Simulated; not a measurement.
# YGe2Ru2: the cost of one run

All numbers below are computed with an electronic-structure code (DFT, PBE, no spin polarisation, plane waves, PAW).

**1. The cell**

It takes space group I4/mmm (No. 139, tetragonal). Conventional cell: a = 4.233 Å, b = 4.233 Å, c = 9.857 Å, α = 90.00°, β = 90.00°, γ = 90.00°. Y (site symmetry 4/mmm) has 8 Ru at 3.25 Å and 10 Ge at 3.25 to 3.66 Å as nearest neighbours. Ru (site symmetry -4m2) is surrounded by 4 Ge at 2.43 Å. Ge (site symmetry 4mm) is surrounded by 4 Ru at 2.43 Å and 1 Ge at 2.54 Å.

The coordinates stand in the input below.

The run starts from a saved solution of this cell (checkpoint.read), perhaps found on another mesh.

**2. The calculation**

input.yaml reads:

```yaml
crystal:
  lattice:
    - [0.0, 4.233425, 0.0]
    - [4.233425, 0.0, 0.0]
    - [2.116712, 2.116712, -4.928308]
  atoms:
    - { symbol: "Y", position: [0.0, 0.0, 0.0] }
    - { symbol: Ru, position: [0.75, 0.25, 0.5] }
    - { symbol: Ru, position: [0.25, 0.75, 0.5] }
    - { symbol: Ge, position: [0.371, 0.371, 0.258] }
    - { symbol: Ge, position: [0.629, 0.629, 0.742] }
  symmetry: { tolerance: 0.0003 }
kpoints:
  mp_grid: { grid: [9, 9, 9], shift: [0, 0, 0] }
  band_path:
    path:
      - [0.0, 0.0, 0.0]
      - [0.5, 0.5, 0.5]
      - [0.5, 0.5, 0.25]
      - [0.0, 0.5, 0.0]
      - [0.0, 0.0, 0.0]
      - [0.0, 0.0, -0.5]
      - [0.0, 0.40776451, -0.29611775]
      - [0.0, 0.59223549, 0.29611775]
      - [0.0, 0.0, 0.0]
      - [0.5, 0.5, 0.5]
      - [0.40776451, 0.59223549, 0.5]
    npoints: 6
magnetization:
  spin_polarized: false
scf:
  occupations: { method: fermi_dirac }
  lower_state_search: "off"
  max_iter: 200
hamiltonian:
  pseudopotentials: { kind: paw }
  xc: pbe
basis:
  ecutwfc: 420
  fft_grid_basis: typed
output:
  forces: true
  stress: true
  eigenvalues: true
  bader: true
  populations: true
  elf: true
  write_potential: true
  volumetric_format: npy
  dos:
    e_range: [-12, 8]
    de: 0.05
    projected: { site_lists: { Ge: [Ge], Ru: [Ru], "Y": ["Y"] } }
checkpoint:
  read: saved_state
```

What time and memory should one allow on 1 thread of an x86-64 CPU, shared host?

About 48 s, with a peak of 0.55 GiB.
